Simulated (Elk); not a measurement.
**One input, then a changed one: SnSe$_{2}$**

First run: DFT, LDA (Perdew-Wang), all-electron APW+lo, Dirac cores, scalar-relativistic bands (Elk 11.2.3 with local patches).

Command: `OMP_NUM_THREADS=1 elk` It took 31 s on 1 thread of Intel(R) Xeon(R) Platinum 8175M CPU @ 2.50GHz (Skylake/Cascade Lake) (shared host), peak memory 0.07 GiB.

```
tasks
  0

xctype
  3

rgkmax
  7.0

gmaxvr
  12.0

lmaxapw
  8

lmaxo
  6

lmaxi
  3

nrmtscf
  1.5

nempty
  5

epspot
  1e-06

epsengy
  1e-05

maxscl
  120

lradstp
  4

swidth
  0.001

sppath
  './'

avec
  7.20174626095 0.00000000000 0.00000000000
  -3.60087313047 6.23689521355 0.00000000000
  0.00000000000 0.00000000000 11.59535950070

atoms
  2
  'Sn.in'
  1
  0.000000000000 0.000000000000 0.000000000000   0.000 0.000 0.000
  'Se.in'
  2
  0.333333333000 0.666666667000 0.249000000000   0.000 0.000 0.000
  0.666666667000 0.333333333000 0.751000000000   0.000 0.000 0.000

ngridk
  6 6 4
```

The cell is entry 1548807 of the Crystallography Open Database, unrelaxed.

It converges in 17 loops, with a charge error of 0.0010 e.

The input is then changed:

```diff
# blocks are written on one line here
-nrmtscf: 1.5
+nrmtscf: 1
+autolinengy: .true.
```

Task: What does the second run give?

Result: It converges in 17 loops, with a total energy (smearing term included) -3.9 meV/atom against the first run's, with a charge error of 0.0017 e. More than one line changes, and not each need have an effect.
